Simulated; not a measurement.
## Migration of N in TaN

All numbers below come from DFT PBE, scalar-relativistic, plane waves, PAW. Settings: 420 eV cutoff, 5×5×4 k-mesh, shifted by half a step, Gaussian smearing of 0.10 eV, no spin polarisation.

Host crystal, relaxed:

```
Ta N
1.0
     5.26356    0.00000    0.00000
    -2.63178    4.55838    0.00000
     0.00000    0.00000    2.92180
Ta N
3 3
Direct
  0.00000 0.00000 0.00000
  0.33333 0.66667 0.50000
  0.66667 0.33333 0.50000
  0.50000 0.00000 0.00000
  0.50000 0.50000 0.00000
  0.00000 0.50000 0.00000
```

In a supercell of 12 host sites, interstitial N hops to an equivalent place, moving 1.33 Å between the relaxed ends. Climbing-image nudged elastic band at fixed cell with images 0 (start) to 6 (end), the path measured over all atoms, converged to 0.05 eV/Å; the order of the saddle wasn't checked, and the small cell leaves errors of about a tenth of an eV.

Supercell rows in host cell vectors: 0 1 0; -1 -1 0; 0 0 2. N was set at (0.167, 0.333, 0.250) of the host cell.

At the relaxed start N has 2 Ta at 2.00 Å, 2 Ta at 2.01 Å, 4 N at 2.42 Å, 2 N at 2.44 Å.

A cell with an odd number of electrons and no spin polarisation is a metal by construction and may be lower with spin. Spin-orbit coupling is left out, which matters for the bands and energies of heavy elements.

Task: What barrier does the band give, and what surrounds the atom at the top?

Result: 3.04 eV at image 3, where N has 2 Ta at 2.00 Å, 1 Ta at 2.06 Å, 4 N at 2.59 Å.

Cost: 1 run of about 23 core-minutes, on Intel Xeon Platinum 8375C (Ice Lake) (shared hosts).